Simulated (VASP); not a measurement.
# ZrS (Fm-3m) in VASP: further runs, part 2 of 2

VASP 6.6.1. Earlier steps stand in the parts before.

**4. Single point, PBE**

This run uses another cell than the first one, of 17.87 Å³/atom, 0.943 times its volume.

File INCAR:

```
PREC     = Accurate       # precision mode
ENCUT    = 520            # plane-wave cutoff, eV
EDIFF    = 1E-6           # SCF threshold, eV
ISMEAR   = 0              # smearing method
SIGMA    = 0.1            # smearing width, eV
LREAL    = False          # projectors in reciprocal space
LASPH    = True           # aspherical terms in the spheres
NELM     = 100            # most SCF steps
ALGO     = Normal         # electronic algorithm
ISIF     = 2              # what is computed and relaxed
LWAVE    = False          # write WAVECAR
LCHARG   = False          # write CHGCAR
GGA      = PE             # functional
NBANDS   = 16             # bands
```

File KPOINTS:

```
regular mesh
0
Gamma
  14 14 14
```

File POSCAR:

```
ZrS
1.0
    0.0000000000      2.6142601011      2.6142601011
    2.6142601011      0.0000000000      2.6142601011
    2.6142601011      2.6142601011      0.0000000000
Zr S
1 1
Direct
    0.0000000000      0.0000000000      0.0000000000
    0.5000000000      0.5000000000      0.5000000000
```

Potentials or basis: VASP PAW PBE potentials, release 64 (Zr_sv, S).

Started as:

```
cat potpaw_PBE.64/Zr_sv/POTCAR potpaw_PBE.64/S/POTCAR > POTCAR
mpirun -np 1 vasp_std > vasp.out
```

OUTCAR:

```text
PREC = Accurate
   ENCUT = 520
   EDIFF = 1E-6
   ISMEAR = 0
   LREAL = False
   LASPH = True
   NELM = 100
   ISIF = 2
   GGA = PE

 ion  position               nearest neighbor table
   1  0.000  0.000  0.000-   2 2.61   2 2.61   2 2.61   2 2.61   2 2.61   2 2.61
   2  0.500  0.500  0.500-   1 2.61   1 2.61   1 2.61   1 2.61   1 2.61   1 2.61

  LATTYP: Found a face centered cubic cell.
 ALAT       =     5.2285202022

  Lattice vectors:

 A1 = (   0.0000000000,   2.6142601011,   2.6142601011)
 A2 = (   2.6142601011,   0.0000000000,   2.6142601011)
 A3 = (   2.6142601011,   2.6142601011,   0.0000000000)

Analysis of symmetry for initial positions (statically):
=====================================================================
 Subroutine PRICEL returns:
 Original cell was already a primitive cell.

 Routine SETGRP: Setting up the symmetry group for a
 face centered cubic supercell.

 Subroutine GETGRP returns: Found 48 space group operations
 (whereof 48 operations were pure point group operations)
 out of a pool of 48 trial point group operations.

The static configuration has the point symmetry O_h .

Analysis of symmetry for dynamics (positions and initial velocities):
=====================================================================
 Subroutine PRICEL returns:
 Original cell was already a primitive cell.

 Routine SETGRP: Setting up the symmetry group for a
 face centered cubic supercell.

 Subroutine GETGRP returns: Found 48 space group operations
 (whereof 48 operations were pure point group operations)
 out of a pool of 48 trial point group operations.

The dynamic configuration has the point symmetry O_h .

 Subroutine INISYM returns: Found 48 space group operations
 (whereof 48 operations are pure point group operations),
 and found     1 'primitive' translations

----------------------------------------------------------------------------------------

                                     Primitive cell

  volume of cell :      35.7336

  direct lattice vectors                    reciprocal lattice vectors
     0.000000000  2.614260101  2.614260101    -0.191258704  0.191258704  0.191258704
     2.614260101  0.000000000  2.614260101     0.191258704 -0.191258704  0.191258704
     2.614260101  2.614260101  0.000000000     0.191258704  0.191258704 -0.191258704

  length of vectors
     3.697122091  3.697122091  3.697122091     0.331269793  0.331269793  0.331269793

  position of ions in fractional coordinates (direct lattice)
     0.000000000  0.000000000  0.000000000
     0.500000000  0.500000000  0.500000000

  ion indices of the primitive-cell ions
   primitive index   ion index
                 1           1
                 2           2

----------------------------------------------------------------------------------------

 KPOINTS: regular mesh

Automatic generation of k-mesh.
 Grid dimensions read from file:
 generate k-points for:   14   14   14

 Generating k-lattice:

  Cartesian coordinates                     Fractional coordinates (reciprocal lattice)
    -0.013661336  0.013661336  0.013661336     0.071428571  0.000000000  0.000000000
     0.013661336 -0.013661336  0.013661336     0.000000000  0.071428571  0.000000000
     0.013661336  0.013661336 -0.013661336     0.000000000  0.000000000  0.071428571

  Length of vectors
     0.023662128  0.023662128  0.023662128

  Shift w.r.t. Gamma in fractional coordinates (k-lattice)
     0.000000000  0.000000000  0.000000000

 Subroutine IBZKPT returns following result:
 ===========================================

 Found    104 irreducible k-points:

 Following reciprocal coordinates:
            Coordinates               Weight
  0.000000  0.000000  0.000000      1.000000
  0.071429  0.000000  0.000000      8.000000
  0.142857  0.000000  0.000000      8.000000
  0.214286  0.000000  0.000000      8.000000
  0.285714  0.000000  0.000000      8.000000
  0.357143  0.000000  0.000000      8.000000
[... 16 lines left out ...]
  0.214286  0.142857  0.000000     24.000000
  0.285714  0.142857  0.000000     24.000000
 [... further k-points ...]
   k-points           NKPTS =    104   k-points in BZ     NKDIM =    104   number of bands    NBANDS=     16
   number of dos      NEDOS =    301   number of ions     NIONS =      2
   total plane-waves  NPLWV =  21952
   dimension x,y,z NGX =    28 NGY =   28 NGZ =   28
   dimension x,y,z NGXF=    56 NGYF=   56 NGZF=   56
   ions per type =               1   1
   NGX,Y,Z   is equivalent  to a cutoff of  12.59, 12.59, 12.59 a.u.
   NGXF,Y,Z  is equivalent  to a cutoff of  25.18, 25.18, 25.18 a.u.
 SYSTEM =  unknown system
   PREC   = accura    normal or accurate (medium, high low for compatibility)
   ISTART =      0    job   : 0-new  1-cont  2-samecut
   ICHARG =      2    charge: 1-file 2-atom 10-const
   ISPIN  =      1    spin polarized calculation?
   LNONCOLLINEAR =      F non collinear calculations
   LSORBIT =      F    spin-orbit coupling
   LASPH  =      T    aspherical Exc in radial PAW
   ENCUT  =  520.0 eV  38.22 Ry    6.18 a.u.   6.87  6.87  6.87*2*pi/ulx,y,z
   NELM   =    100;   NELMIN=  2; NELMDL= -5     # of ELM steps
   EDIFF  = 0.1E-05   stopping-criterion for ELM
   LREAL  =      F    real-space projection
   EDIFFG = 0.1E-04   stopping-criterion for IOM
   NSW    =      0    number of steps for IOM
   IBRION =     -1    ionic relax: 0-MD 1-quasi-New 2-CG
   NFREE  =      0    steps in history (QN), initial steepest desc. (CG)
   ISIF   =      2    stress and relaxation
   ISYM   =      2    0-nonsym 1-usesym 2-fastsym
   POTIM  = 0.5000    time-step for ionic-motion
   TEBEG  =    0.0;   TEEND  =   0.0 temperature during run
   PSTRESS=    0.0 pullay stress
   NELECT =      18.0000    total number of electrons
   NUPDOWN=      -1.0000    fix difference up-down
   EMIN   =  10.00;   EMAX   =-10.00  energy-range for DOS
   EFERMI =   0.00;   METHOD = LEGACY
   ISMEAR =     0;   SIGMA  =   0.10  broadening in eV -4-tet -1-fermi 0-gaus
   EFERMI_NEDOS =   21; number of points for ismear=-14 and -15
   IALGO  =     38    algorithm
   IMIX   =      4    mixing-type and parameters
     AMIX     =   0.40;   BMIX     =  1.00
     AMIX_MAG =   1.60;   BMIX_MAG =  1.00
  volume/ion in A,a.u.               =      17.87       120.57
  Fermi-wavevector in a.u.,A,eV,Ry     =   1.302587  2.461533 23.085467  1.696734
  Thomas-Fermi vector in A             =   2.433646
   LORBIT       =      0    0 simple, 1 ext, 2 COOP (PROOUT), +10 PAW based schemes
   GGA     = PE    functional components
   LHFCALC =     F    Hartree Fock is set to
   AEXX    =    0.0000 exact exchange contribution
   IVDW    =     0    specifies the selected vdW correction
   LEPSILON=     F    determine dielectric tensor
   LRPA    =     F    only Hartree local field effects (RPA)
 non-spin polarized calculation
 Gauss-broadening in eV      SIGMA  =   0.10
  energy-cutoff  :      520.00
  volume of cell :       35.73
 maximum number of plane-waves:       982
   NGX = 13   NGY = 13   NGZ = 13

 number of electron      18.0000000 magnetization

 Free energy of the ion-electron system (eV)
  ---------------------------------------------------
  ext. energy  EPLUGINS =         0.00000000
  ---------------------------------------------------
  free energy    TOTEN  =       -15.41080357 eV

  energy without entropy =      -15.40316039  energy(sigma->0) =      -15.40698198

 E-fermi :  10.9023     XC(G=0): -11.3765

 val. band max:       10.8986220804   @ k =   0.2857   0.2143   0.0714
 cond. band min:      10.9064085201   @ k =  -0.2857   0.0714   0.0000
 fundamental gap:      0.0077864397
 Fermi energy:        10.9023278397

 k-point     1 :       0.0000    0.0000    0.0000
  band No.  band energies     occupation
      1     -39.0976      2.00000
      2     -17.0665      2.00000
      3     -17.0665      2.00000
      4     -17.0665      2.00000
      5      -5.0349      2.00000
      6       7.3225      2.00000
[... 8 lines left out ...]
     15      18.0844      0.00000
     16      23.2590      0.00000
[... 419 lines left out ...]
 k-point    24 :       0.2857    0.1429    0.0000
  band No.  band energies     occupation
      1     -39.0814      2.00000
      2     -17.2428      2.00000
      3     -17.1068      2.00000
      4     -17.1008      2.00000
      5      -4.2973      2.00000
      6       4.3600      2.00000
[... 8 lines left out ...]
     15      19.0987      0.00000
     16      19.8972      0.00000

 [... further k-points ...]
[... 5 lines left out ...]
  --------------------------------------------------------------------------------------
  -------------------------------------------------------------------------------------
  Total        0.0065504      0.0065504      0.0065504      0.0000000      0.0000000      0.0000000
  in kB        0.2936985      0.2936985      0.2936985      0.0000000      0.0000000      0.0000000
  external PRESSURE =       0.2936985 kB  Pullay stress =       0.0000000 kB

 VOLUME and BASIS-vectors are now :
 -----------------------------------------------------------------------------
  energy-cutoff  :      520.00
  volume of cell :       35.73
      direct lattice vectors                 reciprocal lattice vectors
     0.000000000  2.614260101  2.614260101    -0.191258704  0.191258704  0.191258704
     2.614260101  0.000000000  2.614260101     0.191258704 -0.191258704  0.191258704
     2.614260101  2.614260101  0.000000000     0.191258704  0.191258704 -0.191258704

 POSITION                                       TOTAL-FORCE (eV/Angst)
 -----------------------------------------------------------------------------------
      0.00000      0.00000      0.00000         0.000000      0.000000      0.000000
      2.61426      2.61426      2.61426        -0.000000      0.000000     -0.000000
 -----------------------------------------------------------------------------------
    total drift:                                0.000000      0.000000      0.000000

  FREE ENERGIE OF THE ION-ELECTRON SYSTEM (eV)
  ---------------------------------------------------
  free  energy   TOTEN  =       -15.4108035693 eV

  energy  without entropy=      -15.4031603850  energy(sigma->0) =      -15.40698198
```

Run time: 44 s. Hardware: 1 thread of Intel Xeon Platinum 8488C (Sapphire Rapids), shared host; peak memory 0.19 GiB.

What came out:

| Property | Result |
| --- | --- |
| Free energy | -15.4108 eV |
| Pressure | 0.0 GPa |
| Band gap on the k mesh | none (metal or under the smearing width) |

**5. Relaxation of cell and atoms, PBE**

This run uses another cell than the first one, of 18.09 Å³/atom, 0.955 times its volume.

File INCAR:

```
PREC = Accurate ; ENCUT = 600
EDIFF = 1E-6 ; ISMEAR = 0
SIGMA = 0.1 ; LREAL = F
LASPH = T ; NELM = 100
ALGO = Normal ; ISIF = 3
LWAVE = F ; LCHARG = F
GGA = PE ; IBRION = 2
NSW = 100 ; EDIFFG = -0.005
```

KPOINTS is that of step 4.

File POSCAR:

```
ZrS
1.0
    0.0000000000      2.6250000000      2.6250000000
    2.6250000000      0.0000000000      2.6250000000
    2.6250000000      2.6250000000      0.0000000000
Zr S
1 1
Direct
    0.0000000000      0.0000000000      0.0000000000
    0.5000000000      0.5000000000      0.5000000000
```

Started as:

```
cat potpaw_PBE.64/Zr_sv/POTCAR potpaw_PBE.64/S/POTCAR > POTCAR
mpirun -np 1 vasp_std > vasp.out
```

It took 2 min on 1 thread of Intel Xeon Platinum 8488C (Sapphire Rapids), shared host; peak memory 0.22 GiB.

The run converged. Its results:

- Free energy: -15.4111 eV
- Relaxed volume: 17.87 Å³/atom
- Relaxed cell: a = 3.698 Å, b = 3.698 Å, c = 3.698 Å, α = 60.00°, β = 60.00°, γ = 60.00°
- Space group after relaxing (to 0.05 Å): Fm-3m (No. 225)
- Energy gained by relaxing: 1.1 meV/atom
- Ionic steps: 3
- Pressure after relaxing: 0.0 GPa

The path:
```
step  energy change (eV)  largest force (eV/Å)  pressure (GPa)  volume (Å³)
   1              0.0000                0.0000           -1.55        36.18
   2              0.0006                0.0000            1.86        35.27
   3             -0.0021                0.0000            0.00        35.75
```

Final structure:
```yaml
crystal:
  lattice:
    - [0.00000, 2.61458, 2.61458]
    - [2.61458, 0.00000, 2.61458]
    - [2.61458, 2.61458, 0.00000]
  atoms:
    - { symbol: Zr, position: [0.00000, 0.00000, 0.00000] }
    - { symbol: S, position: [0.50000, 0.50000, 0.50000] }
```

Levels at points of the mesh, in eV from the Fermi level:
```
           k point  band 7  band 8  band 9  band 10  band 11  band 12
(0.00, 0.00, 0.00)   -3.58   -3.58   -1.39    -1.39    -1.39    -0.70
(0.50, 0.00, 0.00)   -6.04   -6.04    1.47     1.47     1.79     1.91
(0.50, 0.50, 0.00)   -4.52   -4.52   -3.50     0.50     2.37     2.37
```

Caveat: the bands computed are all filled at some k points, so no gap is given.

**6. The runs side by side**

| task | cell | cutoff (eV) | gap on the mesh (eV) | pressure (GPa) |
| --- | --- | --- | --- | --- |
| single point | Fm-3m, 18.94 Å³/atom | 520 | none | -6.8 |
| single point | Fm-3m, 16.26 Å³/atom | 520 | none | 15.6 |
| single point | Fm-3m, 17.87 Å³/atom | 520 | none | 0.0 |
| relaxation of cell and atoms | relaxed | 600 | - | 0.0 |

Alike in all rows: level PBE; potentials or basis VASP PAW PBE potentials, release 64 (Zr_sv, S); no spin polarisation; k mesh 14 × 14 × 14; smearing gaussian 0.1 eV.

Every run on the cell as given and a fine mesh finds a metal.

Caveats: so large a pressure means that the cell lies far from this level's equilibrium, or that cutoff or potentials fall short (some runs); the bands computed are all filled at some k points, so no gap is given (some runs).

Total energies depend on the potentials used, so only differences within one code and one set of settings carry meaning.
